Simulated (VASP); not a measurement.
Wanted: the native input for a VASP 6.6.1 run.

```
Task                               : band structure
Functional                         : PBE0
Potentials or basis                : VASP PAW PBE potentials, release 64 (Se, Be)
Cutoff                             : 520 eV
k mesh                             : 6 × 6 × 6
Occupations                        : gaussian, width 0.02 eV
Spin                               : no spin polarisation
Ladder                             : free
Grid for exact exchange (PRECFOCK) : Fast
Exchange at q = 0                  : truncated
Further INCAR settings             : ALGO = Normal; EDIFF = 1e-07
```

BeSe:

```
Se Be
1.0
     0.00000    2.53500    2.53500
     2.53500    0.00000    2.53500
     2.53500    2.53500    0.00000
Se Be
1 1
Direct
  0.75000 0.75000 0.75000
  0.00000 0.00000 0.00000
```

The input as run:

POSCAR

```
BeSe
1.0
    0.0000000000      2.5350000000      2.5350000000
    2.5350000000      0.0000000000      2.5350000000
    2.5350000000      2.5350000000      0.0000000000
Se Be
1 1
Direct
    0.7500000000      0.7500000000      0.7500000000
    0.0000000000      0.0000000000      0.0000000000
```

INCAR.step1

```
SYSTEM = BeSe
PREC     = Accurate       ! precision mode
ENCUT    = 520            ! plane-wave cutoff, eV
EDIFF    = 1E-5           ! SCF threshold, eV
ISMEAR   = 0              ! smearing method
SIGMA    = 0.02           ! smearing width, eV
LREAL    = .False.        ! projectors in reciprocal space
LASPH    = .True.         ! aspherical terms in the spheres
NELM     = 100            ! most SCF steps
ALGO     = Normal         ! electronic algorithm
ISIF     = 2              ! what is computed and relaxed
LWAVE    = .True.         ! write WAVECAR
LCHARG   = .False.        ! write CHGCAR
GGA      = PE             ! functional
KPAR     = 4
```

INCAR.step2

```
SYSTEM = BeSe
PREC     = Accurate       ! precision mode
ENCUT    = 520            ! plane-wave cutoff, eV
EDIFF    = 1E-7           ! SCF threshold, eV
ISMEAR   = 0              ! smearing method
SIGMA    = 0.02           ! smearing width, eV
LREAL    = .False.        ! projectors in reciprocal space
LASPH    = .True.         ! aspherical terms in the spheres
NELM     = 100            ! most SCF steps
ALGO     = Normal         ! electronic algorithm
ISIF     = 2              ! what is computed and relaxed
LWAVE    = .False.        ! write WAVECAR
LCHARG   = .False.        ! write CHGCAR
GGA      = PE             ! functional
LHFCALC  = .True.         ! exact exchange
AEXX     = 0.25           ! exact-exchange fraction
PRECFOCK = Fast         
HFRCUT   = -1           
ISTART   = 1            
KPAR     = 4
```

KPOINTS

```
regular mesh
0
Gamma
  6 6 6
  0 0 0
```

KPOINTS_OPT

```
path GXWKGLUWLK,UX
12
line-mode
reciprocal
 0.0000000000  0.0000000000  0.0000000000  G
 0.5000000000  0.0000000000  0.5000000000  X

 0.5000000000  0.0000000000  0.5000000000  X
 0.5000000000  0.2500000000  0.7500000000  W

 0.5000000000  0.2500000000  0.7500000000  W
 0.3750000000  0.3750000000  0.7500000000  K

 0.3750000000  0.3750000000  0.7500000000  K
 0.0000000000  0.0000000000  0.0000000000  G

 0.0000000000  0.0000000000  0.0000000000  G
 0.5000000000  0.5000000000  0.5000000000  L

 0.5000000000  0.5000000000  0.5000000000  L
 0.6250000000  0.2500000000  0.6250000000  U

 0.6250000000  0.2500000000  0.6250000000  U
 0.5000000000  0.2500000000  0.7500000000  W

 0.5000000000  0.2500000000  0.7500000000  W
 0.5000000000  0.5000000000  0.5000000000  L

 0.5000000000  0.5000000000  0.5000000000  L
 0.3750000000  0.3750000000  0.7500000000  K

 0.6250000000  0.2500000000  0.6250000000  U
 0.5000000000  0.0000000000  0.5000000000  X
```

Potentials or basis: VASP PAW PBE potentials, release 64 (Se, Be).

Command:

```bash
$ cat potpaw_PBE.64/Se/POTCAR potpaw_PBE.64/Be/POTCAR > POTCAR
$ cp INCAR.step1 INCAR
$ mpirun -np 4 vasp_std > vasp.out
$ cp INCAR.step2 INCAR
$ mpirun -np 4 vasp_std > vasp.out
```

It gave:

```
Pressure                : 3.9 GPa
Band gap on the k mesh  : 4.06 eV, indirect (least direct gap 6.49 eV)
Band gap along the path : 4.06 eV, indirect (least direct gap 6.49 eV)
```

Caveat: the PAW data sets were made with another functional, which shifts forces and pressure a little.

Wall time 2 min on 4 MPI ranks on Intel(R) Xeon(R) 6975P-C (Granite Rapids), with other jobs on the host, peak memory 0.21 GiB a rank.
